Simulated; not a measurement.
## ZrH under pressure: fit and missing row

ZrH, P4_2/mmc, a = 3.190 Å, c = 4.991 Å. The structure is a COD entry; whether it is the stable form wasn't checked. The program: PBEsol, PAW, 420 eV, Γ-centred 14×14×8 mesh on 4 atoms, Gaussian smearing 0.10 eV; no spin polarisation. Cell and atoms are relaxed at each pressure, and no other structure is tried, so the rows at high pressure may lie past a change of phase.

```
V (Å³/atom) P (GPa)
          ?    59.99
     10.600    30.00
     11.464    15.00
     11.972     8.02
     12.402     3.01
     12.698     0.01
     13.034    -3.02
```

Take V0 = 12.698 Å³/atom, count pressures from its P0 = 0.01 GPa, fit the third-order Birch–Murnaghan form to the other rows, and predict the missing volume.

With the Eulerian strain f = ½[(V0/V)^(2/3) − 1] and y = (P − P0)/[3f(1 + 2f)^(5/2)], the form is the line y = B0 + 1.5 B0 (B0′ − 4) f. Rows (f, y): 0.06397, 115.7; 0.03527, 119.5; 0.02001, 121.0; 0.00792, 121.4; -0.00863, 122.2. Means f = 0.02371, y = 119.96; Σ(Δf)² = 0.003063, ΣΔfΔy = -0.2759; the slope is their ratio. y = 122.1 − 90.05 f GPa, so B0 = 122.1 GPa and B0′ = 4 + 2 × (-90.05)/(3 × 122.1) = 3.51. P = 59.99 GPa is met at f = 0.10882 (y = 112.30), so V = V0 (1 + 2f)^(−3/2) = 9.451 Å³/atom. The run gave 9.417 Å³/atom, so the fit is 0.034 Å³/atom too high, 0.94 % of the span of the series, against an rms of 0.005 Å³/atom on the fitted rows. The row lies outside the fitted range. A fourth-order term fitted to the same rows gives P = 57.80 GPa at this row's volume (the line 61.08, the run 59.99), no gain.

The mesh isn't the same in all rows (14×14×8, 14×14×10).

Run times: 7 of the runs behind this (inputs of 4 atoms) needed 32 to 53 s of wall time each (median 38 s), on one thread of Arm Neoverse V1 or Arm Neoverse V2. Of these: PBEsol cell relaxation, 38 s. Launch command of the longest: `dft run input.yaml --threads 1 --pin off --max-ram 2560MiB --backend cpu --events-out ev --progress --plain --runs-dir out`. The hosts were shared with other jobs. The program was a development build.
